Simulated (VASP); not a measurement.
The system is CuPd (Skaergaardite).

```xyz
2
Lattice="2.9880 0.0000 0.0000 0.0000 2.9880 0.0000 0.0000 0.0000 2.9880" Properties=species:S:1:pos:R:3 pbc="T T T"
Cu    0.0000    0.0000    0.0000
Pd    1.4940    1.4940    1.4940
```

| Property | Result |
| --- | --- |
| Program | VASP 6.6.1 |
| Task | relaxation of cell and atoms |
| Functional | PBEsol |
| Potentials or basis | VASP PAW PBE potentials, release 64 (Cu, Pd) |
| Cutoff | 600 eV |
| k mesh | 14 × 14 × 14 |
| Occupations | gaussian, width 0.1 eV |
| Spin | no spin polarisation |

At the start: pressure -4.3 GPa; volume 13.34 Å³/atom.

Task: Where does the relaxation end?

Result: Over 3 steps the energy falls by 4.7 meV/atom and the volume is 13.01 Å³/atom (-2.5 %); space group Pm-3m (No. 221, to 0.05 Å).

Step by step:
```
step  energy change (eV)  largest force (eV/Å)  pressure (GPa)  volume (Å³)
   1              0.0000                0.0000           -4.34        26.68
   2              0.0021                0.0000            5.29        25.31
   3             -0.0093                0.0000           -0.02        26.01
```

Final structure:
```
Cu Pd
1.0
     2.96306    0.00000    0.00000
     0.00000    2.96306    0.00000
     0.00000    0.00000    2.96306
Cu Pd
1 1
Direct
  0.00000 0.00000 0.00000
  0.50000 0.50000 0.50000
```

Caveat: the PAW data sets were made with another functional, which shifts forces and pressure a little.

Cost: the PBEsol cell relaxation behind this (2 atoms in its input) took 54 s of wall time on one MPI rank of Intel Xeon 6975P-C (Granite Rapids). Command: `mpirun -np 1 vasp_std > vasp.out`. The host was shared with other jobs.
